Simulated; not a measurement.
Wanted: the native input for a run.

| Item | Value |
| --- | --- |
| Task | single point |
| Functional | PBE |
| Potentials or basis | built-in PAW |
| Cutoff | 420 eV (not typed: the program's choice for these potentials) |
| k mesh | 10 × 10 × 9 |
| Occupations | gaussian, width 0.021 eV |
| Spin | collinear spin, ferromagnetic start |
| Starting moments | [3.0, 0.0, 0.0] μB |

The system is CrB2.

```
Cr B
1.0
     2.97000    0.00000    0.00000
    -1.48500    2.57210    0.00000
     0.00000    0.00000    3.07000
Cr B
1 2
Cartesian
  0.0000 0.0000 0.0000
  1.4850 0.8574 1.5350
  0.0000 1.7147 1.5350
```

One way to write it, as run:

input.yaml

```yaml
crystal:
  lattice:
    - [2.97, 0.0, 0.0]
    - [-1.485, 2.5720954492, 0.0]
    - [0.0, 0.0, 3.07]
  atoms:
    - { symbol: Cr, position: [0.0, 0.0, 0.0], spin: 3.0 }
    - { symbol: B, position: [0.6666666667, 0.3333333333, 0.5] }
    - { symbol: B, position: [0.3333333333, 0.6666666667, 0.5] }
hamiltonian:
  xc: pbe
  pseudopotentials: { kind: paw }
magnetization:
  spin_polarized: true
kpoints:
  mp_grid: { grid: [10, 10, 9] }
scf:
  occupations: { method: gaussian, width: 0.021 }
output:
  forces: true
  stress: true
  eigenvalues: true
```

Potentials or basis: built-in PAW.

Launch:

```console
$ dft run input.yaml --threads 2 --pin off --max-ram 5632MiB --backend cpu --events-out ev --progress --plain --runs-dir out
```

It gave:

```yaml
Pressure: -4.2 GPa
Band_gap_on_the_k_mesh: none (metal or under the smearing width)
Net_moment: 1.28 μB per cell
Absolute_moment: 1.37 μB per cell
Site_moments: Cr +1.21; B -0.01 μB
```

Caveat: a cell with one magnetic atom can't hold antiferromagnetic order, which such compounds often take.

Run time: 1.5 s on 2 threads of AMD EPYC 9R45 96-Core Processor (Zen 5), with other jobs on the host, peak memory 0.39 GiB.
